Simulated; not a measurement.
Input and command of a calculation (plane waves; scalar-relativistic PAW potentials unless the input names others):

```yaml
crystal:
  lattice:
    - [0.0, 0.0, -2.67042354]
    - [-3.32452829, 0.0, 0.0]
    - [1.66226414, 2.87912595, 0.0]
  atoms:
    - { symbol: Al, position: [0.5029440368, 0.3333333333, 0.1666666667] }
    - { symbol: Al, position: [0.5029440368, 0.8333333333, 0.1666666667] }
    - { symbol: Ga, position: [0.5029440368, 0.3333333333, 0.6666666667] }
    - { symbol: Al, position: [0.5029440368, 0.8333333333, 0.6666666667] }
    - { symbol: Al, position: [0.0029440368, 0.6666666667, 0.3333333333] }
    - { symbol: Al, position: [0.0029440368, 0.1666666667, 0.3333333333] }
    - { symbol: Al, position: [0.0029440368, 0.6666666667, 0.8333333333] }
    - { symbol: Al, position: [0.0029440368, 0.1666666667, 0.8333333333] }
    - { symbol: "N", position: [0.1220559632, 0.3333333333, 0.1666666667] }
    - { symbol: "N", position: [0.1220559632, 0.8333333333, 0.1666666667] }
    - { symbol: "N", position: [0.1220559632, 0.3333333333, 0.6666666667] }
    - { symbol: "N", position: [0.1220559632, 0.8333333333, 0.6666666667] }
    - { symbol: "N", position: [0.6220559632, 0.6666666667, 0.3333333333] }
    - { symbol: "N", position: [0.6220559632, 0.1666666667, 0.3333333333] }
    - { symbol: "N", position: [0.6220559632, 0.6666666667, 0.8333333333] }
    - { symbol: "N", position: [0.6220559632, 0.1666666667, 0.8333333333] }
basis:
  ecutwfc: 420
kpoints:
  mp_grid: { grid: [6, 6, 6] }
hamiltonian:
  xc: pbe
scf:
  occupations: { method: gaussian, width: 0.02 }
  max_iter: 100
output:
  forces: true
  eigenvalues: true
  stress: true
relax:
  adjacent_minimum: "off"
  f_tol: 0.015
  max_steps: 60
  cell: { stress_tol: 0.15 }
```

```bash
dft run input.yaml --threads 2 --pin off --max-ram 5120MiB --backend cpu --events-out ev --progress --plain --runs-dir out
```

Abridged log:
```
The last accepted step is kept in <dir> (removed where the run ends without a failure and the disk answers)
Pseudopotentials: kind: paw
Pseudopotential: Al, paw, valence charge 3, recommended cutoff 420 eV (normal)
Pseudopotential: Ga, paw, valence charge 13, recommended cutoff 420 eV (normal)
Pseudopotential: N, paw, valence charge 5, recommended cutoff 420 eV (normal)
Functional definition: PBE
Crystal: 16 atoms, lattice volume = 25.561 Å³
Basis set: ecut = 420 eV, 501 PW (Γ), exchange–correlation on 36×48×48 points (8 copies of the dense FFT grid, shifted against one another)
Bands: 53, of which v1, the nominal top of the filled ones, is band 37 counted from 1 (36 counted from 0)
Symmetry: 6 space group operations
Space group: P3m1 (ITA 156), of the structure as read, at distance tolerance 2.9e-5 Å
k-points: 34 of 216 (time reversal used)
Initial density: superposition of atomic densities (neutral atoms: chi_scale 0, normalization atom), corrected by the library's trained network
Initial wavefunctions: pseudopotential atomic-orbital guess
Functional: x = pbe(κ = 0.804, μ = 0.21951497), c = pbe(β = 0.06672455)
SCF iter   1: F=—  HF=-9477.253687 eV  |F-HF|=—  |Δ(HF+E_count)|=         —  Δρ=1.23e0  dr2=1.77e2  ethr=1.77e-3  ⟨swp⟩=50.4  Hψ=48321  notcnv=0  defer=135
SCF iter   2: F=—  HF=-9410.053954 eV  |F-HF|=—  |Δ(HF+E_count)|=    6.72e1  Δρ=4.95e-1  dr2=2.21e1  ethr=1.77e-3  ⟨swp⟩=20.7  Hψ=23797  notcnv=0  defer=310
SCF iter   3: F=—  HF=-9404.627192 eV  |F-HF|=—  |Δ(HF+E_count)|=    5.43e0  Δρ=1.96e-1  dr2=4.51e0  ethr=1.77e-3  ⟨swp⟩=14.7  Hψ=17537  notcnv=0  defer=314
SCF iter   4: F=—  HF=-9403.278929 eV  |F-HF|=—  |Δ(HF+E_count)|=    1.35e0  Δρ=6.26e-2  dr2=3.76e-1  ethr=1.77e-3  ⟨swp⟩=11.0  Hψ=13173  notcnv=0  defer=317
SCF iter   5: F=—  HF=-9403.227921 eV  |F-HF|=—  |Δ(HF+E_count)|=   5.10e-2  Δρ=2.23e-2  dr2=3.29e-2  ethr=5.09e-4  ⟨swp⟩=6.6  Hψ=8219  notcnv=0  defer=310
SCF iter   6: F=—  HF=-9403.255946 eV  |F-HF|=—  |Δ(HF+E_count)|=   2.80e-2  Δρ=1.03e-2  dr2=1.75e-2  ethr=4.45e-5  ⟨swp⟩=9.5  Hψ=11108  notcnv=0  defer=307
SCF iter   7: F=—  HF=-9403.251674 eV  |F-HF|=—  |Δ(HF+E_count)|=   4.27e-3  Δρ=2.13e-3  dr2=1.02e-3  ethr=2.37e-5  ⟨swp⟩=7.1  Hψ=7208  notcnv=0  defer=307
SCF iter   8: F=—  HF=-9403.251738 eV  |F-HF|=—  |Δ(HF+E_count)|=   6.43e-5  Δρ=5.92e-4  dr2=4.91e-5  ethr=1.38e-6  ⟨swp⟩=11.4  Hψ=10977  notcnv=0  defer=307
SCF iter   9: F=—  HF=-9403.251135 eV  |F-HF|=—  |Δ(HF+E_count)|=   6.04e-4  Δρ=1.07e-4  dr2=1.66e-6  ethr=6.63e-8  ⟨swp⟩=10.6  Hψ=9976  notcnv=0  defer=307
SCF iter  10: F=-9403.251136 eV  HF=-9403.251136 eV  |F-HF|=4.51e-8  |Δ(HF+E_count)|=   1.73e-6  Δρ=2.11e-5  dr2=4.55e-8  ethr=1.35e-10  ⟨swp⟩=96.4  Hψ=77219  notcnv=0
Error: refused after 10 iterations: one_centre_occupation = 5.02e0 (threshold 2.00e0); read on the Al atom at site 0 (counted from 0), in its partial waves of l = 2. The loop had accepted its state. The figure is how many electrons the atom's PAW partial-wave expansion lays in one spin orbital inside its sphere. Of a state that the partial waves describe, at an atom whose sphere does not reach far into another's, it is at most what a level can hold: about one, and more with the corrected tetrahedra; the threshold leaves room over one. Most likely the run has filled a ghost state, a level that  ...
```

**Question.** The run was meant for a cell not far from equilibrium. What is wrong with this input?

**Answer.** The fault is a lattice far too small (lattice vectors times 0.529). Setting it back cures it. The SCF loop closed, but the program refused the state that it reached. A reference run of the cell with lattice vectors 0.0000 0.0000 -5.0464; -6.2825 0.0000 0.0000; 3.1412 5.4408 0.0000 Å and the atoms in their places converged, and the end of its own relaxation has pressure 0.00 GPa, largest force 0.005 eV/Å, gap on the mesh 3.69 eV.

Time: 22 s on 2 threads of Arm Neoverse V1, with other jobs on the host, peak memory 0.27 GiB.